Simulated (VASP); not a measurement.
# NaHO (P2_1/m) in VASP: single point with PBE

Aim: the single point of NaHO with PBE.

All numbers are computed with VASP 6.6.1; they aren't measurements. Logs are shortened: lines on timing, memory, paths and dates and some standing lists are left out, and cuts for length are marked.

**1. The crystal as given**

Symmetry: P2_1/m, No. 11, monoclinic system. Conventional cell: a = 3.450 Å, b = 3.444 Å, c = 5.898 Å, α = 90.00°, β = 103.55°, γ = 90.00°. O (site symmetry m) has 1 H at 1.15 Å as nearest neighbours. Around Na (site symmetry m) lie 3 H at 2.28 to 2.54 Å and 4 O at 2.34 to 2.58 Å. H (site symmetry m) has 1 O at 1.15 Å as nearest neighbours.

**2. Single point, PBE, collinear spin, typed start**

INCAR

```
ALGO = Normal
EDIFF = 1E-7
ENCUT = 520
GGA = PE
ISIF = 2
ISMEAR = -1
ISPIN = 2
LASPH = True
LCHARG = False
LORBIT = 11
LREAL = False
LWAVE = False
MAGMOM = 0.1667 0.1667 0.1667 0.1667 0.1667 0.1667
NBANDS = 27
NELECT = 29.0
NELM = 150
PREC = Accurate
SIGMA = 0.0653
```

KPOINTS

```
Automatic mesh
0
Gamma
  6 5 3
  0.5 0 0.5
```

POSCAR

```
NaHO
1.0
    3.4495952600      0.0000000000      0.0000000000
    0.0000000000      3.4435680100      0.0000000000
   -2.0677983000      0.0000000000      5.7341133300
O Na H
2 2 2
Direct
    0.1640000000      0.2500000000      0.2270000000
    0.8360000000      0.7500000000      0.7730000000
    0.3200000000      0.2500000000      0.8290000000
    0.6800000000      0.7500000000      0.1710000000
    0.0540000000      0.2500000000      0.3860000000
    0.9460000000      0.7500000000      0.6140000000
```

Potentials or basis: VASP PAW PBE potentials, release 64 (O, Na_pv, H).

Started as:

```
cat potpaw_PBE.64/O/POTCAR potpaw_PBE.64/Na_pv/POTCAR potpaw_PBE.64/H/POTCAR > POTCAR
mpirun -np 1 vasp_std > vasp.out
```

OUTCAR:

```text
EDIFF = 1E-7
   ENCUT = 520
   GGA = PE
   ISIF = 2
   ISMEAR = -1
   ISPIN = 2
   LASPH = True
   LORBIT = 11
   LREAL = False
   NELECT = 29.0
   NELM = 150
   PREC = Accurate

 ion  position               nearest neighbor table
   1  0.164  0.250  0.227-   5 1.15   4 2.34   4 2.34
   2  0.836  0.750  0.773-   6 1.15   3 2.34   3 2.34
   3  0.320  0.250  0.829-   2 2.34   2 2.34   4 2.66   4 2.66
   4  0.680  0.750  0.171-   1 2.34   1 2.34   3 2.66   3 2.66
   5  0.054  0.250  0.386-   1 1.15
   6  0.946  0.750  0.614-   2 1.15

  LATTYP: Found a simple monoclinic cell.
 ALAT       =     3.4495952600
 B/A-ratio  =     0.9982527660
 C/A-ratio  =     1.7098398810
 COS(beta)  =    -0.2342721417

  Lattice vectors:

 A1 = (   3.4495952600,   0.0000000000,   0.0000000000)
 A2 = (   0.0000000000,  -3.4435680100,   0.0000000000)
 A3 = (  -1.3817969600,   0.0000000000,  -5.7341133300)

Analysis of symmetry for initial positions (statically):
=====================================================================
 Subroutine PRICEL returns:
 Original cell was already a primitive cell.

 Routine SETGRP: Setting up the symmetry group for a
 simple monoclinic supercell.

 Subroutine GETGRP returns: Found  4 space group operations
 (whereof  2 operations were pure point group operations)
 out of a pool of  4 trial point group operations.

The static configuration has the point symmetry S_2 .
 The point group associated with its full space group is C_2h.

Analysis of symmetry for dynamics (positions and initial velocities):
=====================================================================
 Subroutine PRICEL returns:
 Original cell was already a primitive cell.

 Routine SETGRP: Setting up the symmetry group for a
 simple monoclinic supercell.

 Subroutine GETGRP returns: Found  4 space group operations
 (whereof  2 operations were pure point group operations)
 out of a pool of  4 trial point group operations.

The dynamic configuration has the point symmetry S_2 .
 The point group associated with its full space group is C_2h.

Analysis of structural, dynamic, and magnetic symmetry:
=====================================================================
 Subroutine PRICEL returns:
 Original cell was already a primitive cell.

 Routine SETGRP: Setting up the symmetry group for a
 simple monoclinic supercell.

 Subroutine GETGRP returns: Found  4 space group operations
 (whereof  2 operations were pure point group operations)
 out of a pool of  4 trial point group operations.

[... 144 lines left out ...]
 NGX is ok and might be reduce to    28
   NGX = 13   NGY = 13   NGZ = 23

 number of electron      28.9999999 magnetization       0.0494437

 Free energy of the ion-electron system (eV)
  ---------------------------------------------------
  ext. energy  EPLUGINS =         0.00000000
  ---------------------------------------------------
  free energy    TOTEN  =       -22.37121015 eV

  energy without entropy =      -22.34928689  energy(sigma->0) =      -22.36024852

 E-fermi :   3.3329     XC(G=0):  -9.0642

 val. band max:        3.3087638669   @ k =   0.4167   0.0000   0.5000
 cond. band min:       3.3451836158   @ k =  -0.4167   0.2000   0.1667
 fundamental gap:      0.0364197489
 Fermi energy:         3.3329130803

 spin component 1

 k-point     1 :       0.0833    0.0000    0.1667
  band No.  band energies     occupation
      1     -23.1958      1.00000
      2     -23.0599      1.00000
      3     -22.9953      1.00000
      4     -22.9245      1.00000
      5     -22.9238      1.00000
      6     -22.8803      1.00000
[... 685 lines left out ...]
     25      15.3335      0.00000
     26      15.9612      0.00000

 [... further k-points ...]

 spin component 2

 k-point     1 :       0.0833    0.0000    0.1667
  band No.  band energies     occupation
      1     -23.1942      1.00000
      2     -23.0594      1.00000
      3     -22.9937      1.00000
      4     -22.9240      1.00000
      5     -22.9235      1.00000
      6     -22.8799      1.00000
[... 685 lines left out ...]
     25      15.3548      0.00000
     26      15.9770      0.00000

 [... further k-points ...]

 [bands above 26 left out]

------------------------ aborting loop because EDIFF is reached ----------------------------------------

  FORCE on cell =-STRESS in cart. coord.  units (eV):
  Direction    XX          YY          ZZ          XY          YZ          ZX
  --------------------------------------------------------------------------------------
  -------------------------------------------------------------------------------------
  Total       -0.0530018      7.3601190      5.0637453      0.0000000      0.0000000      4.3471684
  in kB       -1.2466897    173.1220311    119.1075688      0.0000000      0.0000000    102.2525071
  external PRESSURE =      96.9943034 kB  Pullay stress =       0.0000000 kB

 VOLUME and BASIS-vectors are now :
 -----------------------------------------------------------------------------
  energy-cutoff  :      520.00
  volume of cell :       68.12
      direct lattice vectors                 reciprocal lattice vectors
     3.449595260  0.000000000  0.000000000     0.289889081  0.000000000  0.104537897
     0.000000000  3.443568010  0.000000000     0.000000000  0.290396472  0.000000000
    -2.067798300  0.000000000  5.734113330     0.000000000  0.000000000  0.174394879

 POSITION                                       TOTAL-FORCE (eV/Angst)
 -----------------------------------------------------------------------------------
      0.09634      0.86089      1.30164        -1.491279      0.000000      1.044759
      1.28545      2.58268      4.43247         1.491279     -0.000000     -1.044759
     -0.61033      0.86089      4.75358         0.114304     -0.000000     -0.608642
      1.99213      2.58268      0.98053        -0.114304     -0.000000      0.608642
     -0.61189      0.86089      2.21337         1.997534     -0.000000     -1.615939
      1.99369      2.58268      3.52075        -1.997534     -0.000000      1.615939
 -----------------------------------------------------------------------------------
    total drift:                               -0.000000     -0.000000      0.000000

  FREE ENERGIE OF THE ION-ELECTRON SYSTEM (eV)
  ---------------------------------------------------
  free  energy   TOTEN  =       -22.3712101460 eV

  energy  without entropy=      -22.3492868938  energy(sigma->0) =      -22.36024852

 total charge

# of ion       s       p       d       tot
------------------------------------------
    1        1.573   3.439   0.000   5.012
    2        1.573   3.439   0.000   5.012
    3        0.089   6.004   0.000   6.092
    4        0.089   6.004   0.000   6.092
    5        0.493   0.058   0.000   0.551
    6        0.493   0.058   0.000   0.551
--------------------------------------------------
tot          4.309  19.002   0.000  23.311

 magnetization (x)

# of ion       s       p       d       tot
------------------------------------------
    1        0.001   0.007   0.000   0.008
    2        0.001   0.007   0.000   0.008
    3        0.000   0.001   0.000   0.001
    4        0.000   0.001   0.000   0.001
    5        0.001   0.001   0.000   0.002
    6        0.001   0.001   0.000   0.002
--------------------------------------------------
tot          0.004   0.017   0.000   0.021
```

OSZICAR:

```text
N       E                     dE             d eps       ncg     rms          rms(c)
DAV:   1     0.289774968641E+03    0.28977E+03   -0.14241E+04  2933   0.121E+03
DAV:   2     0.292242850225E+01   -0.28685E+03   -0.26335E+03  3026   0.365E+02
DAV:   3    -0.263422742006E+02   -0.29265E+02   -0.28771E+02  3438   0.114E+02
[... 14 lines left out ...]
DAV:  18    -0.223712063048E+02   -0.60982E-05   -0.63108E-05  3070   0.290E-02    0.222E-03
DAV:  19    -0.223712087914E+02   -0.24866E-05   -0.28497E-05  3308   0.199E-02    0.147E-03
DAV:  20    -0.223712096890E+02   -0.89764E-06   -0.95661E-06  3144   0.117E-02    0.898E-04
DAV:  21    -0.223712099982E+02   -0.30915E-06   -0.77317E-06  3143   0.101E-02    0.667E-04
DAV:  22    -0.223712101226E+02   -0.12448E-06   -0.66669E-07  3526   0.344E-03    0.310E-04
DAV:  23    -0.223712101460E+02   -0.23372E-07   -0.41559E-07  2647   0.237E-03
   1 F= -.22371210E+02 E0= -.22360249E+02  d E =-.219233E-01  mag=     0.0491
```

It took 2.2 min on 1 thread of Intel Xeon Platinum 8488C (Sapphire Rapids), shared host; peak memory 0.24 GiB.

What came out:

| Property | Result |
| --- | --- |
| Free energy | -22.3712 eV |
| Largest force | 2.569 eV/Å |
| Band gap on the k mesh | none (metal or under the smearing width) |
| Net moment | 0.05 μB per cell |
| Valence electrons inside the program's atomic spheres | O 5.01; Na 6.09; H 0.55 |

Forces on the atoms (eV/Å):
```
O   -1.491  0.000  1.045
O    1.491  0.000 -1.045
Na   0.114  0.000 -0.609
Na  -0.114  0.000  0.609
H    1.998  0.000 -1.616
H   -1.998  0.000  1.616
```

Caveat: the k mesh is coarse (spacing up to 0.37 Å⁻¹), so the values aren't converged; the cell carries a net charge on a neutralising background, which shifts energy and pressure; the cell is charged against a uniform background, so pressure and absolute levels hang on convention; forces of over 1 eV/Å show positions far from the minimum, so gaps and moduli don't describe the material at rest.
